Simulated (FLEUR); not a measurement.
ZnAg:

```
Ag Zn
1.0
     3.15600    0.00000    0.00000
     0.00000    3.15600    0.00000
     0.00000    0.00000    3.15600
Ag Zn
1 1
Direct
  0.00000 0.00000 0.00000
  0.50000 0.50000 0.50000
```

```yaml
Program: FLEUR MaX-R8.1 (later development tree)
Task: single point
Functional: PBE
Potentials_or_basis: all-electron
Basis: FLAPW
Kmax: 4.6 1/bohr
k_mesh: 8 × 8 × 8
Occupations: fermi-dirac, width 0.05 eV
Spin: no spin polarisation
Gmax: 14.3 1/bohr
Muffin-tin_radii: Ag 2.51, Zn 2.13 bohr
lmax: Ag 10, Zn 9
Local_orbitals_a_species: Ag 5, Zn 6
Max_iterations: 60
Mixing_factor: 0.05
Mixer: Anderson
Mixer_history: 15
Density_convergence: 1e-05 me/bohr^3
```

On this cell: largest force zero by symmetry; band gap on the k mesh none (metal or under the smearing width).

The same run follows on a disturbed copy (atoms moved at random, drawn with an rms of 0.05 Å):

```
Ag Zn
1.0
     3.15600    0.00000    0.00000
     0.00000    3.15600    0.00000
     0.00000    0.00000    3.15600
Ag Zn
1 1
Direct
  0.99086 0.00157 0.01541
  0.51026 0.50620 0.49614
```

Question: What changes?

Answer: The energy (extrapolated to zero smearing) moves by +7.1 meV/atom; largest force 0.326 eV/Å; band gap on the k mesh none (metal or under the smearing width).

Forces on the atoms (eV/Å):
```
Ag   0.228  0.055 -0.226
Zn  -0.228 -0.055  0.226
```

Time and hardware: of two timed runs behind this (PBE single point; inputs of 2 atoms), the shorter took 67 s of wall time and the longer 22 min, on one thread of Arm Neoverse V1. Launch command: `inpgen -f crystal.txt -profile fastHighL; fleur_MPI`. The hosts were shared, so the times are rough.
